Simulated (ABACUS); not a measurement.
# PtS (P4_2/mmc) in ABACUS: reference runs, part 2 of 2

ABACUS 3.10.1. Earlier steps stand in the parts before.

**3. Single point, PBEsol (atoms moved at random, drawn with an rms of 0.05 Å)**

INPUT reads:

```
INPUT_PARAMETERS
suffix              PtS
calculation         scf
basis_type          pw
pseudo_dir          ./
symmetry            1
dft_functional      pbesol
ecutwfc             84
pseudo_rcut         7
nspin               1
nbands              29
ks_solver           dav
smearing_method     fd
smearing_sigma      0.00367493
scf_thr             1e-08
scf_nmax            100
mixing_type         broyden
mixing_beta         0.7
cal_force           1
cal_stress          1
kpar                4
```

STRU reads:

```
ATOMIC_SPECIES
Pt 195.0840 Pt.upf
S 32.0600 S.upf

LATTICE_CONSTANT
1.8897261246

LATTICE_VECTORS
3.4944617300 0.0000000000 0.0000000000
0.0000000000 3.4944617300 0.0000000000
0.0000000000 0.0000000000 6.1162938900

ATOMIC_POSITIONS
Direct

Pt
0.0
2
0.0321400000 0.5149370000 0.0034860000 1 1 1
0.4943370000 0.0081800000 0.5005780000 1 1 1

S
0.0
2
0.0011620000 -0.0162680000 0.2525550000 1 1 1
-0.0188840000 -0.0044220000 0.7521500000 1 1 1
```

KPT reads:

```
K_POINTS
0
Gamma
8 8 5 0 0 0
```

Potentials or basis: PseudoDojo NC SR 0.4.1 PBEsol standard, plane waves.

Command:

```bash
$ OMP_NUM_THREADS=1 mpirun -np 4 abacus > log
```

running log:

```text
ABACUS v3.10.1

               Atomic-orbital Based Ab-initio Computation at UStc

 ------------------------------------------------------------------------------------

 READING GENERAL INFORMATION
                           global_out_dir = OUT.PtS/
                           global_in_card = INPUT
                               pseudo_dir = ./
                              orbital_dir =
                                    DSIZE = 4
                                    GSIZE = 1

 READING UNITCELL INFORMATION
                                    ntype = 2
                  lattice constant (Bohr) = 1.88973
              lattice constant (Angstrom) = 1

 READING ATOM TYPE 1
                               atom label = Pt
                      L=0, number of zeta = 1
                      L=1, number of zeta = 1
                      L=2, number of zeta = 1
             number of atom for this type = 2

 READING ATOM TYPE 2
                               atom label = S
                      L=0, number of zeta = 1
                      L=1, number of zeta = 1
                      L=2, number of zeta = 1
             number of atom for this type = 2

                        TOTAL ATOM NUMBER = 4
DIRECT COORDINATES
    atom                   x                   y                   z     mag                  vx                  vy                  vz
taud_Pt1            0.0321400000        0.5149370000        0.0034860000  0.0000        0.0000000000        0.0000000000        0.0000000000
taud_Pt2            0.4943370000        0.0081800000        0.5005780000  0.0000        0.0000000000        0.0000000000        0.0000000000
taud_S1            0.0011620000        0.9837320000        0.2525550000  0.0000        0.0000000000        0.0000000000        0.0000000000
taud_S2            0.9811160000        0.9955780000        0.7521500000  0.0000        0.0000000000        0.0000000000        0.0000000000

                          Volume (Bohr^3) = 504.017
                             Volume (A^3) = 74.6876

 Lattice vectors: (Cartesian coordinate: in unit of a_0)
             +3.49446                  +0                  +0
                   +0            +3.49446                  +0
                   +0                  +0            +6.11629
 Reciprocal vectors: (Cartesian coordinate: in unit of 2 pi/a_0)
            +0.286167                  -0                  +0
                   -0           +0.286167                  -0
                   +0                  -0           +0.163498
 The esolver type has been set to : ksdft_pw

                PAO radial cut off (Bohr) = 7

 Read in pseudopotential file is Pt.upf
                     pseudopotential type = NC
          exchange-correlation functional = PBESOL
                 nonlocal core correction = 1
                        valence electrons = 18
                                     lmax = 3
                           number of zeta = 4
                     number of projectors = 8
                           L of projector = 0
                           L of projector = 0
                           L of projector = 1
                           L of projector = 1
                           L of projector = 2
                           L of projector = 2
                           L of projector = 3
                           L of projector = 3
                PAO radial cut off (Bohr) = 7

 Read in pseudopotential file is S.upf
                     pseudopotential type = NC
          exchange-correlation functional = PBESOL
                 nonlocal core correction = 1
                        valence electrons = 6
                                     lmax = 2
                           number of zeta = 2
                     number of projectors = 6
                           L of projector = 0
                           L of projector = 0
                           L of projector = 1
                           L of projector = 1
                           L of projector = 2
                           L of projector = 2
     initial pseudo atomic orbital number = 28

 SETUP THE ELECTRONS NUMBER
[... 126 lines left out ...]

           k-point number in this process = 41
       minimum distributed K point number = 40
[... stars of the k points ...]

[... K-POINTS CARTESIAN COORDINATES: 41 rows ...]

[... K-POINTS DIRECT COORDINATES: 41 rows ...]

 SETUP PLANE WAVES FOR WAVE FUNCTIONS
     energy cutoff for wavefunc (unit:Ry) = 84
              fft grid for wave functions = [ 40, 40, 72 ]
                    number of plane waves = 8121
                         number of sticks = 341

 PARALLEL PW FOR WAVE FUNCTIONS
     PROC   COLUMNS(POT)             PW
        1            341           8121
 --------------- sum -------------------
        1            341           8121

 SETUP NONLOCAL PSEUDOPOTENTIALS IN PLANE WAVE BASIS
 Pt non-local projectors:
 projector 1 L=0
 projector 2 L=0
 projector 3 L=1
 projector 4 L=1
 projector 5 L=2
 projector 6 L=2
 projector 7 L=3
 projector 8 L=3
 S non-local projectors:
 projector 1 L=0
 projector 2 L=0
 projector 3 L=1
 projector 4 L=1
 projector 5 L=2
 projector 6 L=2
      TOTAL NUMBER OF NONLOCAL PROJECTORS = 100

 Init Non-Local PseudoPotential table :
 Init Non-Local-Pseudopotential done.

                                     npwx = 6597

 Make real space PAO into reciprocal space.
       max mesh points in Pseudopotential = 701
     dq(describe PAO in reciprocal space) = 0.01
                                    max q = 1104

 number of pseudo atomic orbitals for Pt is 4
WARNING: norm of atomic wavefunction # 3 of atomic type Pt is 0.999889, renormalized
WARNING: norm of atomic wavefunction # 4 of atomic type Pt is 0.997658, renormalized

 number of pseudo atomic orbitals for S is 2
WARNING: norm of atomic wavefunction # 1 of atomic type S is 0.999996, renormalized
WARNING: norm of atomic wavefunction # 2 of atomic type S is 0.999702, renormalized

 -------------------------------------------
 SELF-CONSISTENT
 -------------------------------------------
                                 init_chg = atomic

 PW ALGORITHM --------------- ION=   1  ELEC=   1--------------------------------

 Notice: Threshold on eigenvalues was too large.
 hsover_error=0.48 > DRHO=0.33016
 Origin diag ethr = 0.01
 New diag ethr = 0.000687833

 Density error is 0.318019919358
                          Error Threshold = 0.000687832867832
----------------------------------------------------------
     Energy           Rydberg                 eV
----------------------------------------------------------
 E_KohnSham     -566.2806267801      -7704.6431912206
 E_Harris       -575.4623664339      -7829.5671680654
 E_Fermi        0.9666898421         13.1524900511
----------------------------------------------------------
[... 87 lines left out ...]
 Density error is 2.61628274225e-09
                          Error Threshold = 8.64380465353e-11
----------------------------------------------------------
     Energy           Rydberg                 eV
----------------------------------------------------------
 E_KohnSham     -566.4119688725      -7706.4301920642
 E_KS(sigma->0) -566.4119615246      -7706.4300920916
 E_Harris       -566.4122861179      -7706.4345084094
 E_band         -43.4210962409       -590.7743222821
 E_one_elec     -226.5456700277      -3082.3119696043
 E_Hartree      131.7267092698       1792.2338248583
 E_xc           -107.2132025333      -1458.7104552803
 E_Ewald        -364.3797908856      -4957.6413920926
 E_entropy(-TS) -0.0000146957        -0.0001999452
 E_descf        0.0000000000         0.0000000000
 E_exx          0.0000000000         0.0000000000
 E_Fermi        0.9127256606         12.4182696951
----------------------------------------------------------

 charge density convergence is achieved
 final etot is -7706.4301921 eV
 EFERMI = 12.418269695 eV

 STATE ENERGY(eV) AND OCCUPATIONS    NSPIN == 1
 1/41 kpoint (Cartesian) = 0.0000 0.0000 0.0000 (6581 pws)
       1       -86.1163     0.00625000
       2       -86.1063     0.00625000
       3       -40.5439     0.00625000
       4       -40.5426     0.00625000
       5       -40.4583     0.00625000
       6       -40.4361     0.00625000
[... 176 lines left out ...]
      28        17.8863    4.00021e-50
      29        17.9818    5.93039e-51

[... levels at 35 further k points ...]

------------------------------------------------------------------------------------------
 TOTAL-FORCE (eV/Angstrom)
------------------------------------------------------------------------------------------
                       Pt1        -1.0325512501        -1.7835355112        -0.2585075858
                       Pt2        -0.5665574380        -0.6942000193         0.1572108686
                        S1         0.3994692827         1.4888582409         0.0903926916
                        S2         1.1996394054         0.9888772897         0.0109040256
------------------------------------------------------------------------------------------

----------------------------------------------------------------
 TOTAL-STRESS (KBAR)
----------------------------------------------------------------
       -27.1257646548        -4.4389064400        21.6695985492
        -4.4389064400       -20.9762680268        14.0514907695
        21.6695985492        14.0514907695       -31.7731427978
----------------------------------------------------------------
 TOTAL-PRESSURE: -26.625058 KBAR

 --------------------------------------------
 !FINAL_ETOT_IS -7706.4301920641664765 eV
 --------------------------------------------
```

It took 2.2 min on 4 MPI ranks of Intel Xeon Platinum 8488C (Sapphire Rapids), shared host; peak memory 1.1 GiB.

Results:

- Free energy: -7706.4302 eV
- Pressure: -2.7 GPa
- Largest force: 2.077 eV/Å
- Band gap on the k mesh: 0.40 eV, direct

Forces on the atoms (eV/Å):
```
Pt  -1.033 -1.784 -0.259
Pt  -0.567 -0.694  0.157
S    0.399  1.489  0.090
S    1.200  0.989  0.011
```

Stress tensor (GPa, compression positive):
```
-2.71 -0.44  2.17
-0.44 -2.10  1.41
 2.17  1.41 -3.18
```

Caveat: spin-orbit coupling is left out, which moves the levels of the heavy elements; an odd mesh through Γ misses points on the zone boundary, where band edges often lie.
